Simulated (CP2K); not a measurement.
# PBE/SZV on SnSeS: a test of settings, part 2 of 2

Aim: start from a run with usual settings and see what each changed setting does to the results.

CP2K 2026.2. The steps go on from the part before.

**7. Change: CUTOFF = 120**

The input, run.inp:

```
&GLOBAL
 PROJECT run
 RUN_TYPE ENERGY_FORCE
 PRINT_LEVEL LOW
&END GLOBAL
&FORCE_EVAL
 METHOD QS
 STRESS_TENSOR ANALYTICAL
 &DFT
  BASIS_SET_FILE_NAME BASIS_MOLOPT
  POTENTIAL_FILE_NAME GTH_POTENTIALS
  &QS
   EXTRAPOLATION USE_GUESS
  &END QS
  &MGRID
   CUTOFF 120
   REL_CUTOFF 50
  &END MGRID
  &XC
   &XC_FUNCTIONAL PBE
   &END XC_FUNCTIONAL
  &END XC
  &KPOINTS
   SCHEME MONKHORST-PACK 5 5 3
   SYMMETRY F
   FULL_GRID F
  &END KPOINTS
  &SCF
   ADDED_MOS 9
   EPS_SCF 1e-6
   MAX_SCF 80
   &DIAGONALIZATION
   &END DIAGONALIZATION
   &MIXING
    METHOD BROYDEN_MIXING
    ALPHA 0.3
   &END MIXING
   &SMEAR
    METHOD FERMI_DIRAC
    ELECTRONIC_TEMPERATURE [K] 232
   &END SMEAR
   &PRINT
    &ITERATION_INFO
    &END ITERATION_INFO
   &END PRINT
  &END SCF
  &PRINT
   &BAND_STRUCTURE
    FILE_NAME bands.bs
    ADDED_MOS 6
    &KPOINT_SET
     UNITS B_VECTOR
     SPECIAL_POINT 0.00000000 0.00000000 0.00000000
     NPOINTS 0
    &END KPOINT_SET
    &KPOINT_SET
     UNITS B_VECTOR
     SPECIAL_POINT 0.50000000 0.00000000 0.00000000
     NPOINTS 0
    &END KPOINT_SET
    &KPOINT_SET
     UNITS B_VECTOR
     SPECIAL_POINT 0.33333333 0.33333333 0.00000000
     NPOINTS 0
    &END KPOINT_SET
    &KPOINT_SET
     UNITS B_VECTOR
     SPECIAL_POINT 0.00000000 0.00000000 0.50000000
     NPOINTS 0
    &END KPOINT_SET
    &KPOINT_SET
     UNITS B_VECTOR
     SPECIAL_POINT 0.50000000 0.00000000 0.50000000
     NPOINTS 0
    &END KPOINT_SET
    &KPOINT_SET
     UNITS B_VECTOR
     SPECIAL_POINT 0.33333333 0.33333333 0.50000000
     NPOINTS 0
    &END KPOINT_SET
    &KPOINT_SET
     UNITS B_VECTOR
     SPECIAL_POINT -0.09375000 0.09375000 0.22916700
     NPOINTS 0
    &END KPOINT_SET
    &KPOINT_SET
     UNITS B_VECTOR
     SPECIAL_POINT 0.00000000 0.46093700 0.33593700
     NPOINTS 0
    &END KPOINT_SET
   &END BAND_STRUCTURE
  &END PRINT
 &END DFT
 &SUBSYS
  &CELL
   A 3.74356297 0.00000000 0.00000000
   B -1.87178149 3.24202063 0.00000000
   C 0.00000000 0.00000000 6.09683522
  &END CELL
  &COORD
   SCALED
   Sn 0.33333333 0.66666667 0.00783269
   Se 0.00000000 -0.00000000 0.74671719
   S 0.66666667 0.33333333 0.24545111
  &END COORD
  &KIND Sn
   BASIS_SET SZV-MOLOPT-SR-GTH
   POTENTIAL GTH-PBE
  &END KIND
  &KIND Se
   BASIS_SET SZV-MOLOPT-SR-GTH
   POTENTIAL GTH-PBE
  &END KIND
  &KIND S
   BASIS_SET SZV-MOLOPT-SR-GTH
   POTENTIAL GTH-PBE
  &END KIND
 &END SUBSYS
 &PRINT
  &STRESS_TENSOR
  &END STRESS_TENSOR
  &FORCES
  &END FORCES
 &END PRINT
&END FORCE_EVAL
```

On the command line:

```console
> cp2k.psmp -i run.inp
```

What it wrote, cut to the lines that bear on the results:

```text
[...]
 CP2K| version string:                                       CP2K version 2026.2
[...]
                             - Atoms:                                          3
[...]
                             - Spherical basis functions:                     12
[...]
 Number of electrons:                                                         16
[...]
     1 NoMix/Diag. 0.30E+00    0.1     0.56002021       -22.9014728674 -2.29E+01
[...]
    15 Broy./Diag. 0.30E+00    0.2     0.00000028       -22.9746899293  5.88E-07
  *** SCF run converged in    15 steps ***
[...]
  Overlap energy of the core charge distribution:               0.00000000241414
  Self energy of the core charge distribution:                -51.55248524715487
  Core Hamiltonian energy:                                     12.71493906363150
  Hartree energy:                                              21.44075323211934
  Exchange-correlation energy:                                 -5.57789698031178
  Electronic entropic energy:                                  -0.00000000000001
  Fermi energy:                                                 0.19982433508099
  Total energy:                                               -22.97468992930169
  Total energy (extrapolated to T->0):                        -22.97468992930168
[...]
 ENERGY| Total FORCE_EVAL ( QS ) energy [hartree]            -22.974690211476165
 FORCES| Atomic forces [hartree/bohr]
 FORCES|   Atom     x               y               z               |f|
 FORCES|      1  6.66504163E-09 -5.74231043E-08  3.53148120E-02   3.53148120E-02
 FORCES|      2  9.37661930E-08 -2.96978153E-09 -2.88801863E-02   2.88801863E-02
 FORCES|      3  2.28915906E-07 -1.29747773E-07 -6.43064135E-03   6.43064135E-03
 FORCES| Sum     3.29347141E-07 -1.90140659E-07  3.98428178E-06
 FORCES| Total atomic force                                       4.00238982E-06
 STRESS| Analytical stress tensor [bar]
 STRESS|                        x                   y                   z
 STRESS|      x        9.85529742976E+04   9.95798239644E-01  -3.30233299906E-01
 STRESS|      y        9.95798239644E-01   9.85536365193E+04   1.00942568239E-01
 STRESS|      z       -3.30233299906E-01   1.00942568239E-01   5.11133945017E+04
 STRESS| 1/3 Trace                                             8.27400017729E+04
 STRESS| Determinant                                           4.96451827186E+14
[...]
```

Run time: 2.8 s. Hardware: 2 threads of Arm Neoverse V2, shared host; peak memory 0.16 GiB.

Against the reference run the gap moves by 0.00 eV and the energy by 0.0 meV/atom.

**8. Change: EPS_SCF = 1e-2**

Changes to run.inp since step 7:

```diff
@@ -15,3 +15,3 @@
   &MGRID
-   CUTOFF 120
+   CUTOFF 350
    REL_CUTOFF 50
@@ -29,3 +29,3 @@
    ADDED_MOS 9
-   EPS_SCF 1e-6
+   EPS_SCF 1e-2
    MAX_SCF 80
```

On the command line:

```console
> cp2k.psmp -i run.inp
```

What it wrote, cut to the lines that bear on the results:

```text
[...]
 CP2K| version string:                                       CP2K version 2026.2
[...]
                             - Atoms:                                          3
[...]
                             - Spherical basis functions:                     12
[...]
 Number of electrons:                                                         16
[...]
     1 NoMix/Diag. 0.30E+00    0.1     0.55997752       -22.9014758166 -2.29E+01
[...]
     6 Broy./Diag. 0.30E+00    0.2     0.00998871       -22.9872149138  1.21E-02
  *** SCF run converged in     6 steps ***
[...]
  Overlap energy of the core charge distribution:               0.00000000241414
  Self energy of the core charge distribution:                -51.55248524715487
  Core Hamiltonian energy:                                     12.70943080635542
  Hartree energy:                                              21.43581054735647
  Exchange-correlation energy:                                 -5.57997102273458
  Electronic entropic energy:                                  -0.00000000000001
  Fermi energy:                                                 0.20045532361955
  Total energy:                                               -22.98721491376345
  Total energy (extrapolated to T->0):                        -22.98721491376345
[...]
 ENERGY| Total FORCE_EVAL ( QS ) energy [hartree]            -22.974685561753461
 FORCES| Atomic forces [hartree/bohr]
 FORCES|   Atom     x               y               z               |f|
 FORCES|      1  5.11483588E-09 -5.60136946E-08  3.59255364E-02   3.59255364E-02
 FORCES|      2 -1.50144362E-10  5.12076784E-08 -2.87442556E-02   2.87442556E-02
 FORCES|      3 -2.62852351E-09  3.45792349E-09 -7.17987980E-03   7.17987980E-03
 FORCES| Sum     2.33616802E-09 -1.34809263E-09  1.40096749E-06
 FORCES| Total atomic force                                       1.40097009E-06
 STRESS| Analytical stress tensor [bar]
 STRESS|                        x                   y                   z
 STRESS|      x        9.80118131858E+04   2.06343506596E-02  -6.90834154572E-03
 STRESS|      y        2.06343506596E-02   9.80113492265E+04  -8.64168328011E-02
 STRESS|      z       -6.90834154572E-03  -8.64168328011E-02   4.96008814347E+04
 STRESS| 1/3 Trace                                             8.18746812823E+04
 STRESS| Determinant                                           4.76479461803E+14
[...]
```

Run time: 1.7 s. Hardware: 2 threads of Arm Neoverse V2, shared host; peak memory 0.22 GiB.

Against the reference run the gap moves by +0.01 eV and the energy by +0.1 meV/atom.

**9. What moved**

What follows sums up all 2 parts.

| change | ends | gap (eV) | energy (meV/atom) | pressure (GPa) | time |
| --- | --- | --- | --- | --- | --- |
| none | converged | 1.13 | 0 | 8.3 | 3.4 s |
| ELECTRONIC_TEMPERATURE = 50 | converged | 0.00 | 0.0 | 0.0 | 3.4 s |
| REL_CUTOFF = 80 | converged | 0.00 | 0.0 | 0.0 | 4.8 s |
| KPOINTS = 4x4x4 | converged | +0.01 | -16.0 | -0.1 | 3.1 s |
| REL_CUTOFF = 30 | converged | 0.00 | 0.0 | 0.0 | 3.1 s |
| CUTOFF = 120 | converged | 0.00 | 0.0 | 0.0 | 2.8 s |
| EPS_SCF = 1e-2 | converged | +0.01 | +0.1 | -0.1 | 1.7 s |

The first row holds values, the others changes from it. Keys are the program's: temperature in eV (tblite) or K (CP2K), cutoffs in Ry, CUTOFP in Å. Among the numerical settings, KPOINTS = 4x4x4 moves the energy most (-16.0 meV/atom). The changed runs test settings; they are no properties of the crystal.
